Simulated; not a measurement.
Crystal: TiNi.

```
Ni Ti
1.0
     2.98807    0.00000    0.00000
     0.00000    2.98807    0.00000
     0.00000    0.00000    2.98807
Ni Ti
1 1
Direct
  0.00000 0.00000 0.00000
  0.50000 0.50000 0.50000
```

The cell comes from a database or a generator and needn't be the stable form of this composition.

Base run:

* Program: an electronic-structure code
* Functional: PBEsol
* Potentials or basis: built-in PAW
* Cutoff: 420 eV (not typed: the program's choice for these potentials)
* k mesh: 9 × 9 × 9
* Occupations: fermi-dirac, width 0.05 eV
* Spin: collinear spin, ferromagnetic start
* Starting moments: [1.0, 1.0] μB

Its results: band gap on the k mesh none (metal or under the smearing width); pressure -3.1 GPa; net moment 0.00 μB per cell.

Task: After a change of settings the same cell gave: band gap on the k mesh none (metal or under the smearing width); pressure 0.2 GPa; net moment 0.00 μB per cell. Which change was it?
A. functional from PBEsol to PBE
B. functional from PBEsol to PBE; occupations from fermi-dirac, width 0.05 eV to gaussian, width 0.011 eV
C. functional from PBEsol to HSE03; k mesh from 9 × 9 × 9 to 5 × 5 × 5
D. functional from PBEsol to LDA

Result: C.

Caveats: some runs use coarse meshes; the PAW data sets come from PBE, with cores solved anew for the run's functional, which leaves a small shift of forces and pressure; the starting moments weren't kept; the magnetic or orbital state may not be the lowest (some runs); the thresholds are loose for stress (some runs).

Time and hardware: 6 timed runs behind this (inputs of 2 atoms) took 0.91 s to 3 min of wall time each (median 1.6 s), on 2 threads of AMD EPYC 9R45 (Zen 5) or Intel Xeon Platinum 8259CL (Skylake/Cascade Lake). Among them: PBE single point, 0.91 s; LDA band structure, 1.6 s; PBEsol band structure, 1.6 s; PBE band structure, 1.6 s; HSE03 band structure, 3 min. Each time covers all that its run computed. The hosts were shared, so the times are rough. The program was a development build.
